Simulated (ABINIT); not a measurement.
## Sn2Pt in ABINIT: the effect of target pressure

The system is Sn2Pt.

```xyz
3
Lattice="0.0000 3.2125 3.2125 3.2125 0.0000 3.2125 3.2125 3.2125 0.0000" Properties=species:S:1:pos:R:3 pbc="T T T"
Pt    0.0000    0.0000    0.0000
Sn    4.8187    4.8187    4.8187
Sn    1.6062    1.6062    1.6062
```

Alike in all runs:

| Property | Result |
| --- | --- |
| Program | ABINIT 10.8.3 (patched build) |
| Task | relaxation of cell and atoms |
| Functional | PBEsol |
| Potentials or basis | JTH PAW PBE v2.0 |
| Cutoff | 599 eV |
| k mesh | 7 × 7 × 7 |
| Occupations | fermi-dirac, width 0.05 eV |
| Spin | no spin polarisation |

Each run relaxes the cell or the atoms first.

**Question.** One run gave: relaxed volume 20.80 Å³/atom. Which target pressure did it use?
A. 20 GPa
B. 10 GPa
C. 0 GPa

**Answer.** B.

```tsv
target pressure	relaxed volume (Å³/atom)
0 GPa	22.41
10 GPa	20.80
20 GPa	19.65
```

Caveats: the PAW data sets were made with another functional, which shifts forces and pressure a little.

Run times: 3 timed runs behind this (PBEsol cell relaxation; inputs of 3 atoms) took 5.4 to 8.7 min of wall time each, on one thread of AMD EPYC 7R43 (Zen 3). Launch command: `abinit run.abi > log 2>&1`. The hosts were shared, so the times are rough.
